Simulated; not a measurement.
Density of states of CrAgS2 (R3m, a = 3.529 Å, b = 3.529 Å, c = 20.388 Å, α = 90.00°, β = 90.00°, γ = 120.00°), in states per eV and primitive cell, averaged over bins of 0.3 eV. Theory: DFT r2SCAN, scalar-relativistic, plane waves, PAW.

Cutoff 500 eV; k points 9×9×9 on the computed 4-atom cell (Γ-centred); Gaussian smearing, width 0.02 eV; collinear spin from starting moments 3.04 0 0 0 μB.

The cell is relaxed at this level. The states (both spins) are summed by tetrahedra on a 14×14×14 mesh at the self-consistent density. Energies are bin centres; the table starts no lower than −8 eV and ends at 6 eV, or lower where the solved bands end.

The gap is 1.25 eV at this level, with the zero inside it.

```
E − E_F (eV) total S 3p up S 3p down Cr 3d up Ag 4d up Ag 4d down Cr 3d down Ag 5s up Ag 5s down
       -6.70   0.65     0.37       0.02      0.08      0.09        0.01        0.00      0.03        0.00
       -6.40   2.27     0.84       0.51      0.17      0.28        0.16        0.04      0.06        0.04
       -6.10   3.24     0.70       1.16      0.13      0.31        0.55        0.09      0.04        0.08
       -5.80   2.71     1.13       0.50      0.20      0.43        0.24        0.03      0.05        0.03
       -5.50   3.95     0.93       1.30      0.28      0.48        0.62        0.11      0.07        0.06
       -5.20   3.86     0.65       0.94      0.23      0.80        0.90        0.13      0.04        0.08
       -4.90   5.62     0.97       0.90      0.28      1.59        1.56        0.12      0.02        0.05
       -4.60   8.77     1.25       1.27      0.36      2.55        2.98        0.14      0.04        0.05
       -4.30   4.40     0.66       0.52      0.31      1.45        1.27        0.06      0.02        0.03
       -4.00   7.34     0.63       0.80      0.47      2.85        2.30        0.12      0.02        0.02
       -3.70   4.75     0.38       0.67      0.39      1.19        1.87        0.15      0.01        0.02
       -3.40   5.22     1.17       0.55      1.03      1.70        0.46        0.11      0.05        0.02
       -3.10   4.11     0.38       1.37      0.45      0.45        0.84        0.41      0.03        0.05
       -2.80   4.32     0.56       1.19      0.80      0.50        0.71        0.36      0.04        0.04
       -2.50   2.42     0.43       0.48      0.63      0.32        0.30        0.11      0.03        0.03
       -2.20   4.97     0.97       1.02      1.36      0.51        0.56        0.19      0.12        0.06
       -1.90   4.52     0.48       1.29      1.52      0.22        0.59        0.17      0.04        0.04
       -1.60   4.28     0.75       0.79      1.94      0.23        0.25        0.09      0.04        0.02
       -1.30   2.93     0.82       0.53      1.10      0.18        0.12        0.04      0.03        0.01
       -1.00   2.38     1.09       0.26      0.72      0.17        0.04        0.01      0.01        0.00
       -0.70   0.62     0.41       0.02      0.12      0.05        0.00        0.00      0.00        0.00
       -0.40   0.00     0.00       0.00      0.00      0.00        0.00        0.00      0.00        0.00
       -0.10   0.00     0.00       0.00      0.00      0.00        0.00        0.00      0.00        0.00
        0.20   0.00     0.00       0.00      0.00      0.00        0.00        0.00      0.00        0.00
        0.50   0.00     0.00       0.00      0.00      0.00        0.00        0.00      0.00        0.00
        0.80   0.59     0.12       0.00      0.31      0.01        0.00        0.01      0.04        0.00
        1.10   1.83     0.35       0.03      0.68      0.02        0.01        0.35      0.09        0.06
        1.40   2.45     0.39       0.08      0.65      0.02        0.01        0.82      0.06        0.14
        1.70   3.88     0.85       0.10      1.09      0.03        0.01        1.24      0.05        0.15
        2.00   3.26     0.57       0.14      0.56      0.02        0.02        1.53      0.01        0.13
        2.30   1.96     0.04       0.16      0.02      0.00        0.01        1.39      0.01        0.12
        2.60   2.99     0.01       0.23      0.00      0.00        0.01        2.44      0.02        0.07
        2.90   2.84     0.04       0.37      0.01      0.01        0.01        1.95      0.08        0.06
        3.20   3.58     0.11       0.60      0.02      0.01        0.02        2.05      0.20        0.08
        3.50   1.75     0.17       0.25      0.04      0.01        0.01        0.58      0.30        0.04
        3.80   1.57     0.24       0.13      0.05      0.02        0.01        0.20      0.37        0.11
        4.10   1.57     0.11       0.19      0.03      0.01        0.01        0.23      0.24        0.23
        4.40   1.58     0.06       0.25      0.01      0.00        0.01        0.25      0.17        0.32
        4.70   1.16     0.03       0.14      0.01      0.00        0.01        0.13      0.09        0.25
        5.00   0.78     0.04       0.03      0.01      0.00        0.00        0.03      0.08        0.07
```

The columns after the total are the main Löwdin projections on the occupied valence shells of the potentials; 4 others are left out. The rest of the total lies in those, in shells that are empty in the free atom, which aren't projected, and between the atoms.

The state reached may not be the lowest one. The cell holds one magnetic atom, so it can only be ferromagnetic; an antiferromagnetic order may lie lower.

Only this magnetic start was tried.

Run times: 4 timed runs behind this needed 11 s to 3 min of wall time each, on 1 to 10 threads of Intel Xeon Platinum 8259CL (Skylake/Cascade Lake), where recorded. Some hosts were shared, so the times are rough. The program was a development build.
